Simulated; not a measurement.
I need a phonon calculation by linear response of GaP, space group P6_3mc. Use the program's Python interface. Settings: LDA, PAW, cutoff 517 eV, 6×6×4 k-points, fixed occupations.

```
Ga P
1.0
     3.84172    0.00000    0.00000
    -1.92086    3.32703    0.00000
     0.00000    0.00000    6.33293
Ga P
2 2
Direct
  0.66667 0.33333 0.50005
  0.33333 0.66667 0.00005
  0.66667 0.33333 0.87395
  0.33333 0.66667 0.37395
```

`run_dfpt.py`
```python
from pathlib import Path

import dft as az
import numpy as np

vectors = np.array([
    [3.84171888, 0.0, 0.0],
    [-1.92085944, 3.32702615, 0.0],
    [0.0, 0.0, 6.33293273],
])
system = (
    az.Lattice.of(vectors)
    .atom("Ga", (2 / 3, 1 / 3, 0.50005449))
    .atom("Ga", (1 / 3, 2 / 3, 5.449e-05))
    .atom("P", (2 / 3, 1 / 3, 0.87394551))
    .atom("P", (1 / 3, 2 / 3, 0.37394551))
)

setup = (
    system.calculation()
    .basis(38 * az.Ry)
    .functional("LDA")
    .occupations("fixed")
    .kpoints(6, 6, 4)
    .phonons("dfpt")
)
out = setup.run(threads=1, backend="cpu", runs_dir="runs")
ph = out.phonons

print("Gamma modes (1/cm):", " ".join(f"{w:.1f}" for w in ph.gamma_omega_inv_cm))
print("in meV:", " ".join(f"{w * 0.1239842:.2f}" for w in ph.gamma_omega_inv_cm))
```

```console
$ python run_dfpt.py
Gamma modes (1/cm): 0.0 0.0 0.0 78.0 78.0 225.9 340.5 340.5 348.0 351.6 351.6 358.0
in meV: 0.00 0.00 0.00 9.68 9.68 28.01 42.21 42.21 43.15 43.59 43.59 44.39
```

The cell isn't relaxed first, so the values belong to this volume. No non-analytic term is added, so at the zone centre the longitudinal optical modes of a polar crystal aren't split off. The structure comes from a database of computed cells and needn't be a stable or known phase. The structure is taken as given; imaginary modes can come from an unrelaxed or unstable start. Processor time in the engine: 44 s on 1 thread of Intel(R) Xeon(R) Processor @ 2.30GHz (shared host), peak memory 0.87 GiB.
